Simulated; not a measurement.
# BN with a defect (Ti on a B site): a single-point run

Wanted: field gradients for BN with a defect (Ti on a B site).

Computed with an electronic-structure code (DFT, PBE, plane-wave PAW, default files, scalar-relativistic, unless a step's input says otherwise).

### Step 1. The starting structure

Symmetry: F-43m, No. 216, cubic system. Conventional cell: a = 10.845 Å, b = 10.845 Å, c = 10.845 Å, α = 90.00°, β = 90.00°, γ = 90.00°. Around Ti (site symmetry -43m) lie 4 N at 1.57 Å. Around B (site symmetry m) lie 4 N at 1.57 Å. B (site symmetry 3m) has 4 N at 1.57 Å as nearest neighbours. B (site symmetry 2mm) is surrounded by 4 N at 1.57 Å. Around N (site symmetry 3m) lie 1 Ti at 1.57 Å and 3 B at 1.57 Å. N (site symmetry 2mm) is surrounded by 4 B at 1.57 Å. N (site symmetry m) has 4 B at 1.57 Å as nearest neighbours. Only part of the 10 independent sites is listed.

The input asks for a charge of +1 e on the cell.

Coordinates:

```
CELL_PARAMETERS angstrom
0.00000 5.42250 5.42250
5.42250 0.00000 5.42250
5.42250 5.42250 0.00000
ATOMIC_POSITIONS crystal
Ti 0.00000 0.00000 0.00000
B 0.00000 0.00000 0.33333
B 0.00000 0.00000 0.66667
B 0.00000 0.33333 0.00000
B 0.00000 0.33333 0.33333
B 0.00000 0.33333 0.66667
B 0.00000 0.66667 0.00000
B 0.00000 0.66667 0.33333
B 0.00000 0.66667 0.66667
B 0.33333 0.00000 0.00000
B 0.33333 0.00000 0.33333
B 0.33333 0.00000 0.66667
B 0.33333 0.33333 0.00000
B 0.33333 0.33333 0.33333
B 0.33333 0.33333 0.66667
B 0.33333 0.66667 0.00000
B 0.33333 0.66667 0.33333
B 0.33333 0.66667 0.66667
B 0.66667 0.00000 0.00000
B 0.66667 0.00000 0.33333
B 0.66667 0.00000 0.66667
B 0.66667 0.33333 0.00000
B 0.66667 0.33333 0.33333
B 0.66667 0.33333 0.66667
B 0.66667 0.66667 0.00000
B 0.66667 0.66667 0.33333
B 0.66667 0.66667 0.66667
N 0.08333 0.08333 0.08333
N 0.08333 0.08333 0.41667
N 0.08333 0.08333 0.75000
N 0.08333 0.41667 0.08333
N 0.08333 0.41667 0.41667
N 0.08333 0.41667 0.75000
N 0.08333 0.75000 0.08333
N 0.08333 0.75000 0.41667
N 0.08333 0.75000 0.75000
N 0.41667 0.08333 0.08333
N 0.41667 0.08333 0.41667
N 0.41667 0.08333 0.75000
N 0.41667 0.41667 0.08333
N 0.41667 0.41667 0.41667
N 0.41667 0.41667 0.75000
N 0.41667 0.75000 0.08333
N 0.41667 0.75000 0.41667
N 0.41667 0.75000 0.75000
N 0.75000 0.08333 0.08333
N 0.75000 0.08333 0.41667
N 0.75000 0.08333 0.75000
N 0.75000 0.41667 0.08333
N 0.75000 0.41667 0.41667
N 0.75000 0.41667 0.75000
N 0.75000 0.75000 0.08333
N 0.75000 0.75000 0.41667
N 0.75000 0.75000 0.75000
```

### Step 2. The run

Input file input.yaml:

```yaml
crystal:
  lattice:
    - [0.0, 5.4225, 5.4225]
    - [5.4225, 0.0, 5.4225]
    - [5.4225, 5.4225, 0.0]
  atoms:
    - { symbol: Ti, position: [0.0, 0.0, 0.0] }
    - { symbol: B, position: [0.0, 0.0, 0.3333333333] }
    - { symbol: B, position: [0.0, 0.0, 0.6666666667] }
    - { symbol: B, position: [0.0, 0.3333333333, 0.0] }
    - { symbol: B, position: [0.0, 0.3333333333, 0.3333333333] }
    - { symbol: B, position: [0.0, 0.3333333333, 0.6666666667] }
    - { symbol: B, position: [0.0, 0.6666666667, 0.0] }
    - { symbol: B, position: [0.0, 0.6666666667, 0.3333333333] }
    - { symbol: B, position: [0.0, 0.6666666667, 0.6666666667] }
    - { symbol: B, position: [0.3333333333, 0.0, 0.0] }
    - { symbol: B, position: [0.3333333333, 0.0, 0.3333333333] }
    - { symbol: B, position: [0.3333333333, 0.0, 0.6666666667] }
    - { symbol: B, position: [0.3333333333, 0.3333333333, 0.0] }
    - { symbol: B, position: [0.3333333333, 0.3333333333, 0.3333333333] }
    - { symbol: B, position: [0.3333333333, 0.3333333333, 0.6666666667] }
    - { symbol: B, position: [0.3333333333, 0.6666666667, 0.0] }
    - { symbol: B, position: [0.3333333333, 0.6666666667, 0.3333333333] }
    - { symbol: B, position: [0.3333333333, 0.6666666667, 0.6666666667] }
    - { symbol: B, position: [0.6666666667, 0.0, 0.0] }
    - { symbol: B, position: [0.6666666667, 0.0, 0.3333333333] }
    - { symbol: B, position: [0.6666666667, 0.0, 0.6666666667] }
    - { symbol: B, position: [0.6666666667, 0.3333333333, 0.0] }
    - { symbol: B, position: [0.6666666667, 0.3333333333, 0.3333333333] }
    - { symbol: B, position: [0.6666666667, 0.3333333333, 0.6666666667] }
    - { symbol: B, position: [0.6666666667, 0.6666666667, 0.0] }
    - { symbol: B, position: [0.6666666667, 0.6666666667, 0.3333333333] }
    - { symbol: B, position: [0.6666666667, 0.6666666667, 0.6666666667] }
    - { symbol: "N", position: [0.0833333333, 0.0833333333, 0.0833333333] }
    - { symbol: "N", position: [0.0833333333, 0.0833333333, 0.4166666667] }
    - { symbol: "N", position: [0.0833333333, 0.0833333333, 0.75] }
    - { symbol: "N", position: [0.0833333333, 0.4166666667, 0.0833333333] }
    - { symbol: "N", position: [0.0833333333, 0.4166666667, 0.4166666667] }
    - { symbol: "N", position: [0.0833333333, 0.4166666667, 0.75] }
    - { symbol: "N", position: [0.0833333333, 0.75, 0.0833333333] }
    - { symbol: "N", position: [0.0833333333, 0.75, 0.4166666667] }
    - { symbol: "N", position: [0.0833333333, 0.75, 0.75] }
    - { symbol: "N", position: [0.4166666667, 0.0833333333, 0.0833333333] }
    - { symbol: "N", position: [0.4166666667, 0.0833333333, 0.4166666667] }
    - { symbol: "N", position: [0.4166666667, 0.0833333333, 0.75] }
    - { symbol: "N", position: [0.4166666667, 0.4166666667, 0.0833333333] }
    - { symbol: "N", position: [0.4166666667, 0.4166666667, 0.4166666667] }
    - { symbol: "N", position: [0.4166666667, 0.4166666667, 0.75] }
    - { symbol: "N", position: [0.4166666667, 0.75, 0.0833333333] }
    - { symbol: "N", position: [0.4166666667, 0.75, 0.4166666667] }
    - { symbol: "N", position: [0.4166666667, 0.75, 0.75] }
    - { symbol: "N", position: [0.75, 0.0833333333, 0.0833333333] }
    - { symbol: "N", position: [0.75, 0.0833333333, 0.4166666667] }
    - { symbol: "N", position: [0.75, 0.0833333333, 0.75] }
    - { symbol: "N", position: [0.75, 0.4166666667, 0.0833333333] }
    - { symbol: "N", position: [0.75, 0.4166666667, 0.4166666667] }
    - { symbol: "N", position: [0.75, 0.4166666667, 0.75] }
    - { symbol: "N", position: [0.75, 0.75, 0.0833333333] }
    - { symbol: "N", position: [0.75, 0.75, 0.4166666667] }
    - { symbol: "N", position: [0.75, 0.75, 0.75] }
total_charge: 1
kpoints:
  mp_grid: { grid: [3, 3, 3] }
scf:
  occupations: { method: gaussian, width: 5.0 }
  max_iter: 80
hamiltonian:
  xc: pbe
  pseudopotentials: { kind: paw }
output:
  forces: true
  stress: true
  populations: true
  efg:
    quadrupole_moments_barn: { Ti: 0.247, B: 0.04059, "N": 0.02044 }
    contact_densities: true
```

Run with:

```
$ dft run input.yaml --threads 1 --pin off --max-ram 3072MiB --backend cpu --events-out ev --progress --plain --runs-dir out
```

What it wrote (excerpt; [...] marks lines left out):

```text
Warning: RAYON_NUM_THREADS=1 ignored (pool sized by the plan → 1); use --threads N
band count auto-derived: 254 (N_el = 224.0; filled up to band 112; 166 by the electrons, moments and atoms)
[...]
Pseudopotentials: kind: paw
Pseudopotential: Ti, paw, valence charge 12, recommended cutoff 420 eV (normal), Ti.paw
Pseudopotential: B, paw, valence charge 3, recommended cutoff 420 eV (normal), B.paw
Pseudopotential: N, paw, valence charge 5, recommended cutoff 420 eV (normal), N.paw
Functional definition: PBE
[...]
Crystal: 54 atoms, lattice volume = 318.881 Å³
Basis set: ecut = 420 eV, 6231 PW (Γ), exchange–correlation on 108×108×108 points (8 copies of the dense FFT grid, shifted against one another)
Bands: 254, of which v1, the nominal top of the filled ones, is band 112 counted from 1 (111 counted from 0)
Symmetry: 24 space group operations
Space group: F-43m (ITA 216), of the structure as read, at distance tolerance 6.8e-5 Å
k-points: 4 of 27 (time reversal used)
[...]
SCF iter   1: F=—  HF=-17005.752969 eV  |F-HF|=—  |Δ(HF+E_count)|=         —  Δρ=3.84e-2  dr2=9.65e0  ethr=1.77e-3  ⟨swp⟩=10.8  Hψ=5441  notcnv=0
[...]
SCF iter   7: F=-17004.531008 eV  HF=-17004.531008 eV  |F-HF|=1.04e-8  |Δ(HF+E_count)|=   3.73e-8  Δρ=3.07e-6  dr2=2.95e-8  ethr=4.46e-11  ⟨swp⟩=13.0  Hψ=4426  notcnv=0
[...]
SCF converged after 7 iterations
Free energy (F): -17004.531008 eV
[...]
E sigma→0 (E₀):  -16968.926675 eV
[...]
            electrostatic potential = -518.082769 V   contact ρ = 1412.585188 e/Å³
[...]
            electrostatic potential = -518.100947 V   contact ρ = 1412.550498 e/Å³
--- Band table (eV) ---
[...]
--- Löwdin populations: 54 sites ---
  site symbol       q [e]
     0     Ti     11.3943
     1      B      2.7186
     2      B      2.7186
     3      B      2.7186
     4      B      2.6976
     5      B      2.7186
     6      B      2.7186
     7      B      2.7186
     8      B      2.6983
     9      B      2.7186
    10      B      2.6976
    11      B      2.7186
    12      B      2.6976
    13      B      2.6976
    14      B      2.6995
    15      B      2.7186
    16      B      2.6995
    17      B      2.6995
    18      B      2.7186
    19      B      2.7186
    20      B      2.6983
    21      B      2.7186
    22      B      2.6995
    23      B      2.6995
    24      B      2.6983
    25      B      2.6995
    26      B      2.6983
    27      N      5.2164
    28      N      5.2176
    29      N      5.2164
    30      N      5.2176
    31      N      5.2176
    32      N      5.2227
    33      N      5.2164
    34      N      5.2227
    35      N      5.2227
    36      N      5.2176
    37      N      5.2176
    38      N      5.2227
    39      N      5.2176
    40      N      5.2200
    41      N      5.2200
    42      N      5.2227
    43      N      5.2200
    44      N      5.2227
    45      N      5.2164
    46      N      5.2227
    47      N      5.2227
    48      N      5.2227
    49      N      5.2200
    50      N      5.2227
    51      N      5.2227
    52      N      5.2227
    53      N      5.2207
  spilling = 0.005615 (of n_electrons = 224.000000)
```

Run time: 69 s. Hardware: 1 thread of Arm Neoverse V1, shared host; peak memory 0.92 GiB.

### Step 3. A second look at the input

The run converged and reported no error. It gives a pressure of 43 GPa and a largest force of 18.1 eV/Å, which is large; a structure far from rest gives such values too, whatever the setting.

In the input, scf.occupations.method is gaussian; scf.occupations.width is 5.0. Occupations are smeared over electronvolts, wider than many features of the bands.

The test: set scf.occupations.method to fermi_dirac and scf.occupations.width to 0.01.

### Step 4. Second run, to compare

Other changes include scf.max_iter, output requests.

input.yaml, as its differences from that of step 2:

```diff
@@ -64,4 +64,3 @@
 scf:
-  occupations: { method: gaussian, width: 5.0 }
-  max_iter: 80
+  occupations: { method: fermi_dirac, width: 0.01 }
 hamiltonian:
@@ -76 +75,5 @@
     contact_densities: true
+  write_density: true
+  write_potential: true
+  elf: true
+  volumetric_format: npy
```

Run with:

```
$ dft run input.yaml --threads 1 --pin off --max-ram 3072MiB --backend cpu --events-out ev --progress --plain --runs-dir out
```

The main lines of its log:

```text
[...]
Basis set: ecut = 420 eV, 6231 PW (Γ), exchange–correlation on 108×108×108 points (8 copies of the dense FFT grid, shifted against one another)
[...]
k-points: 4 of 27 (time reversal used)
[...]
SCF iter   1: F=—  HF=-16986.087803 eV  |F-HF|=—  |Δ(HF+E_count)|=         —  Δρ=9.11e-3  dr2=1.85e-1  ethr=1.77e-3  ⟨swp⟩=6.0  Hψ=2697  notcnv=0  defer=154
preconditioner: auto → Resta (q_TF=auto, 2.572 Å⁻¹)  ε∞=4.1  [insulator: Δε(μ)=4.135 eV  Ē_g=17.276 eV  σ=0.010 eV  W_gap=1.00  n_scr=88 (ndim 8)  ℏωp=30.6 eV  f_vac=0.000  D(μ)=0.00/eV (n_scr^D=0)  ε∞_Penn≈4.1]
SCF iter   2: F=—  HF=-16986.059443 eV  |F-HF|=—  |Δ(HF+E_count)|=   2.84e-2  Δρ=4.21e-3  dr2=3.74e-2  ethr=8.26e-5  ⟨swp⟩=2.8  Hψ=1242  notcnv=0  defer=191
[...]
SCF iter   5: F=—  HF=-16986.059114 eV  |F-HF|=—  |Δ(HF+E_count)|=   3.97e-5  Δρ=2.27e-5  dr2=1.19e-6  ethr=2.67e-8  ⟨swp⟩=2.0  Hψ=900  notcnv=0  defer=191
SCF iter   6: F=-16986.059115 eV  HF=-16986.059115 eV  |F-HF|=4.26e-9  |Δ(HF+E_count)|=   3.92e-7  Δρ=4.73e-6  dr2=5.04e-8  ethr=4.46e-11  ⟨swp⟩=20.2  Hψ=5796  notcnv=0
[...]
SCF converged after 6 iterations
Free energy (F): -16986.059115 eV
[...]
E sigma→0 (E₀):  -16986.059115 eV
Fermi energy:    13.669052 eV
[...]
  P = ⅓ Tr σ = 26.7964 GPa (267.964 kbar)
[...]
```

Run time: 45 s. Hardware: 1 thread of Arm Neoverse V1, shared host; peak memory 0.71 GiB.

Site by site (atoms counted from 1):

| site | atoms | distance from the defect (Å) | V_zz (10²¹ V/m²) | η | C_Q (MHz) |
| --- | --- | --- | --- | --- | --- |
| Ti | 1 | 0.00 | 0.00 | – | 0 (⁴⁹Ti) |
| N28 | 28, 30, 34, 46 | 1.57 | -4.46 | 0.00 | -2.20 (¹⁴N) |
| B2 | 2, 3, 4, 6, … | 2.56 | 0.46 | 0.08 | 0.450 (¹¹B) |
| N33 | 33, 35, 36, 39, … | 3.00 | -0.33 | 0.08 | -0.161 (¹⁴N) |
| B15 | 15, 17, 18, 23, … | 3.61 | -0.068 | 0.83 | -0.066 (¹¹B) |
| N29 | 29, 31, 32, 37, … | 3.94 | 0.51 | 0.51 | 0.254 (¹⁴N) |
| B5 | 5, 11, 13, 14 | 4.43 | -0.047 | 0.00 | -0.046 (¹¹B) |
| B9 | 9, 21, 25, 27 | 4.43 | -0.067 | 0.00 | -0.066 (¹¹B) |
| N41 | 41, 42, 44, 50 | 4.70 | -0.061 | 0.00 | -0.030 (¹⁴N) |
| N54 | 54 | 4.70 | 0.00 | – | 0 (¹⁴N) |

Conventions: |V_zz| ≥ |V_yy| ≥ |V_xx|, η = (V_xx − V_yy)/V_zz, C_Q = eQV_zz/h. Nuclear quadrupole moments: year-2017 set (Pyykkö).

| run | ending | energy change | pressure (GPa) | gap (eV) | force (eV/Å) | cycles | time |
| --- | --- | --- | --- | --- | --- | --- | --- |
| first try | converged | +317.3 meV/atom (σ→0) | 43.3 | 4.89 | 18.05 | 7 | 69 s |
| second try | converged | 0 | 26.8 | 4.17 | 16.29 | 6 | 45 s |

### Step 5. Summary of results

| quantity | value |
| --- | --- |
| first try | converged, 7 SCF cycles |
| fault in the input | smearing far too wide |
| second try | converged, 6 SCF cycles |
| energy (zero set by the potentials) | -16986.0591 eV |
| pressure | 26.80 GPa |
| gap on the mesh | 4.17 eV |
| largest force | 16.292 eV/Å |
| largest V_zz in size | 4.46 × 10²¹ V/m² at N28 |

What this shows: Both runs converge, but the first lies +317.3 meV/atom from the second (σ→0 energies, a poor extrapolation at such a width); on mending, the pressure goes from 43.3 to 26.8 GPa, the gap on the mesh goes from 4.89 to 4.17 eV, the largest force goes from 18.05 to 16.29 eV/Å. The second, on usual settings, is the one to trust of the two, though its own convergence isn't tested here. The largest force in the second run is 16.292 eV/Å, so the atoms are not at their relaxed places.

The gaps are Kohn-Sham values of a semilocal functional, not quasiparticle or optical gaps. Such gaps usually fall short of the measured ones.
